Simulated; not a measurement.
How far is PAW off for Zr?

```
Zr
1.0
    -1.79085    1.79085    1.79085
     1.79085   -1.79085    1.79085
     1.79085    1.79085   -1.79085
Zr
1
Direct
  0.00000 0.00000 0.00000
```

The cell is the one relaxed in the Materials Project (mp-41), not relaxed further here; entries there can be hypothetical.

Methods: DFT, r2SCAN, PAW with the program's default frozen-core files, scalar-relativistic; DFT, r2SCAN, all-electron PAW with datasets made for the crystal, scalar-relativistic; DFT, r2SCAN, all-electron LAPW, scalar-relativistic.

For PAW: a Γ-centred 13×13×13 k mesh, Fermi–Dirac smearing of 0.05 eV, cutoff 500 eV, no spin polarisation; the PAW files were made with PBE, and the program remakes their frozen cores for this functional. The crystal-made all-electron datasets (AE datasets) take a cutoff of 240 eV at this cell. LAPW targets a basis error of 0.25 meV/atom. The runs share mesh, smearing and spin set-up. Plane-wave (PAW) pressures include the program's estimate of the Pulay term.

Stress and pressure are positive in compression.

Levels count from the Fermi level.

```csv
quantity,PAW,AE datasets,LAPW
pressure (GPa),-0.10,-0.13,-0.11
highest filled level at H (eV),-2.792,-2.793,-2.793
lowest empty level at H (eV),5.977,5.978,5.977
highest filled level at N (eV),-0.647,-0.647,-0.647
lowest empty level at N (eV),1.535,1.535,1.536
```

PAW's pressure differs from the LAPW value by about 0.01 GPa or less. Datasets made for the crystal and LAPW share parts of one code, so their agreement isn't an independent check.

Run times: 3 timed runs behind this took 13 to 17 s of wall time each, on one thread (processor not recorded). The program was a development build.
